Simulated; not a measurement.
A crystal relaxed with r2SCAN in a plane-wave code has space group Pnma (No. 62) and a = 5.329 Å, b = 7.307 Å, c = 5.094 Å.

```tsv
atom	site	x	y	z
Xx	4c	0.9368	0.7500	0.0160
Al	4b	0.5000	0.0000	0.0000
O	4c	0.4710	0.2500	0.0971
O	8d	0.2007	0.5504	0.1992
```

The r2SCAN gap is direct at Γ: 6.78 eV. The HSE06 gap is direct at Γ: 7.76 eV. With PBE the gap is 5.94 eV and direct, at Γ. Meshes: r2SCAN 6×4×6, HSE06 4×2×4, PBE 6×4×6. r2SCAN's ε∞ is 3.8, 3.7 and 3.9 along x, y and z.

Task: Which element is Xx?
A. Lu
B. Sc
C. Y
D. La

Result: A. Xx is Lu: LuAlO3 (Pnma) from a database of computed structures. Lu is surrounded by 8 O at 2.19–2.56 Å; Al is surrounded by 6 O at 1.90–1.93 Å; O is surrounded by 2 Al at 1.90 Å and 2 Lu at 2.19–2.25 Å; O is surrounded by 2 Al at 1.90–1.93 Å and 3 Lu at 2.23–2.56 Å.

(Simulation; spin polarisation is off.)

Spin-orbit coupling is left out.

The meshes of the hybrids are coarse, so their gaps aren't converged to the digits shown.

For a response run the program warns that the ground state's bands aren't all converged, so ε∞ carries an extra error.

Run times: 7 timed runs behind this (inputs of 20 atoms) needed 27 s to 3.7 min of wall time each (median 41 s), on one NVIDIA H100 GPU, with 2 threads of AMD EPYC 7R13 (Zen 3). For example: r2SCAN relaxation, 27 s; HSE06 single point, 3.7 min. Each time covers all that its run computed. The hosts were shared, and the program was a development build.
